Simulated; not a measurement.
# ²⁰⁹Bi nuclear quadrupole resonance in BiBr3

Cell: a computed structure from the Materials Project (it need not be an observed phase), taken as it stands.

```cif
data_BiBr3
_symmetry_space_group_name_H-M 'P2_1/c'
_symmetry_Int_Tables_number 14
_cell_length_a 7.2907
_cell_length_b 10.2443
_cell_length_c 8.2683
_cell_angle_alpha 90.000
_cell_angle_beta 108.221
_cell_angle_gamma 90.000
loop_
_atom_site_label
_atom_site_type_symbol
_atom_site_symmetry_multiplicity
_atom_site_Wyckoff_symbol
_atom_site_fract_x
_atom_site_fract_y
_atom_site_fract_z
Bi Bi 4 e 0.9707 0.8159 0.8351
Br5 Br 4 e 0.6835 0.7508 0.0389
Br8 Br 4 e 0.2125 0.5920 0.1681
Br12 Br 4 e 0.7966 0.0593 0.8111
```

One atom of each set is listed.

Level of theory: DFT, PBE, plane waves and PAW (field gradients read without the response of the frozen cores, which leaves them typically 4 to 6 % off), scalar-relativistic, 420 eV cutoff, Γ-centred 4×3×4 k-points, Fermi–Dirac smearing 0.02 eV.

²⁰⁹Bi: I = 9/2, Q = -516.0 mb (year-2017 value). Static lattice, zero field.

(1) Predict the zero-field ²⁰⁹Bi lines of each site.

## Answers

(1) For I = 9/2 and η = 0 the lines are |C_Q|/24 times 1, 2, 3 and 4; η shifts the lowest up most. At large η the states mix, and weaker lines appear at sums of the main ones; lines under 5 % of the strongest are left out.

```json
{"site": "Bi", "atoms": "4", "V_zz (10²¹ V/m²)": "15.48", "C_Q (MHz)": "-193", "η": "0.97", "line frequencies (MHz)": "19.6, 20.2, 28.8, 29.6, 39.8"}
```

Spin–orbit coupling is left out, which by the program's warning shifts gradients at and beside heavy atoms such as Bi by some per cent, and by up to a factor of two. Newer work puts Q(²⁰⁹Bi) near −420 mb, which would lower these couplings by about a fifth.

Time and hardware: the run behind this (16 atoms in its input) took 47 s on one thread of AMD EPYC 9R14 (Zen 4), with a peak memory of 1.1 GiB. Command: `dft run input.yaml --threads 1 --pin off --max-ram 3072MiB --backend cpu --events-out ev --progress --plain --runs-dir out`. The host was shared, and the program was a development build.
